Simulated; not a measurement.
The cell is COD entry 1540257, as deposited and not checked against the literature; nothing was relaxed. The listed cell was then made from it by scaling, straining or moving an atom.

An input for AlAs: DFT, PBE, PAW with the program's default frozen-core files, scalar-relativistic.

Command: `dft run input.yaml --threads 1 --pin off --max-ram 3072MiB --backend cpu --events-out ev --progress --plain --runs-dir out` The run took 5.1 s on 1 thread of Intel(R) Xeon(R) Platinum 8488C (Sapphire Rapids) (shared host), peak memory 0.46 GiB.

```yaml
crystal:
  lattice:
    - [0.0, 2.8304, 2.858704]
    - [2.8304, 0.0, 2.858704]
    - [2.8304, 2.8304, 0.0]
  atoms:
    - { symbol: Al, position: [0.0, 0.0, 0.0] }
    - { symbol: As, position: [0.75, 0.75, 0.75] }
kpoints:
  mp_grid: { grid: [10, 10, 10] }
scf:
  occupations: { method: fermi_dirac, width: 0.05 }
hamiltonian:
  xc: pbe
  pseudopotentials: { kind: paw }
output:
  forces: true
  stress: true
  eigenvalues: true
  efg: { contact_densities: true }
```

Set-up and iterations as logged by the program (the results part is left out, to be predicted):

```
Engine: dft
Pseudopotentials: kind: paw
Pseudopotential: Al, paw, valence charge 3, recommended cutoff 420 eV (normal)
Pseudopotential: As, paw, valence charge 15, recommended cutoff 420 eV (normal)
Functional definition: PBE
  parameter kappa = 0.804
  parameter beta = 0.06672455060314922
  exchange = pbe_x(kappa = kappa, mu = beta*pi^2/3)
  correlation = pbe_c(beta = beta)
Crystal: 2 atoms, lattice volume = 45.803 Å³
Basis set: ecut = 420 eV, 909 PW (Γ), exchange–correlation on 54×54×54 points (8 copies of the dense FFT grid, shifted against one another)
Bands: 13, of which v1, the nominal top of the filled ones, is band 9 counted from 1 (8 counted from 0)
Symmetry: 8 space group operations
Space group: I-4m2 (ITA 119), of the structure as read, at distance tolerance 3.6e-5 Å
k-points: 102 of 1000 (time reversal used)
Non-local potential: Al, projectors of the file, l = 0: 2, l = 1: 2, l = 2: 1
Non-local potential: As, projectors of the file, l = 0: 2, l = 1: 2, l = 2: 3, l = 3: 1
PAW form: soft (Blöchl's): semilocal exchange-correlation on the pseudo side does not see the compensation charge
PAW one-centre angular grid: Al, 110 points (default); XC on 64 Gauss nodes
PAW one-centre angular grid: As, 590 points (default); XC on 64 Gauss nodes
Initial density: superposition of atomic densities (neutral atoms: chi_scale 0, normalization atom), corrected by the library's trained network
Initial wavefunctions: pseudopotential atomic-orbital guess
Functional: x = pbe(κ = 0.804, μ = 0.2195149727645171), c = pbe(β = 0.06672455060314922)
SCF iter   1: F=—  HF=-5394.609571 eV  |F-HF|=—  |Δ(HF+E_count)|=         —  Δρ=1.73e-3  dr2=2.54e-3  ethr=1.77e-3  ⟨swp⟩=5.6  Hψ=8066  notcnv=0
SCF iter   2: F=—  HF=-5394.608658 eV  |F-HF|=—  |Δ(HF+E_count)|=   9.13e-4  Δρ=5.21e-4  dr2=1.20e-4  ethr=1.41e-5  ⟨swp⟩=1.8  Hψ=2340  notcnv=0
SCF iter   3: F=—  HF=-5394.608700 eV  |F-HF|=—  |Δ(HF+E_count)|=   4.19e-5  Δρ=2.12e-4  dr2=1.50e-5  ethr=6.67e-7  ⟨swp⟩=1.8  Hψ=1567  notcnv=0
SCF iter   4: F=—  HF=-5394.608667 eV  |F-HF|=—  |Δ(HF+E_count)|=   3.33e-5  Δρ=2.59e-5  dr2=1.61e-7  ethr=8.32e-8  ⟨swp⟩=2.0  Hψ=1728  notcnv=0
iter 5 did not close the SCF: its close was put off for the readings that it lacked (scf_convergence_deferred on its scf_iter line)
SCF iter   5: F=-5394.608667 eV  HF=-5394.608667 eV  |F-HF|=8.91e-9  |Δ(HF+E_count)|=   2.37e-7  Δρ=2.64e-6  dr2=3.19e-9  ethr=8.94e-10  ⟨swp⟩=2.9  Hψ=2220  notcnv=0
SCF iter   6: F=-5394.608667 eV  HF=-5394.608667 eV  |F-HF|=5.07e-10  |Δ(HF+E_count)|=   2.88e-9  Δρ=1.05e-6  dr2=3.08e-10  ethr=1.77e-11  ⟨swp⟩=1.0  Hψ=3980  notcnv=0
```

Problem. What pressure will this run report?

Solution. 1.82 GPa (positive in compression).
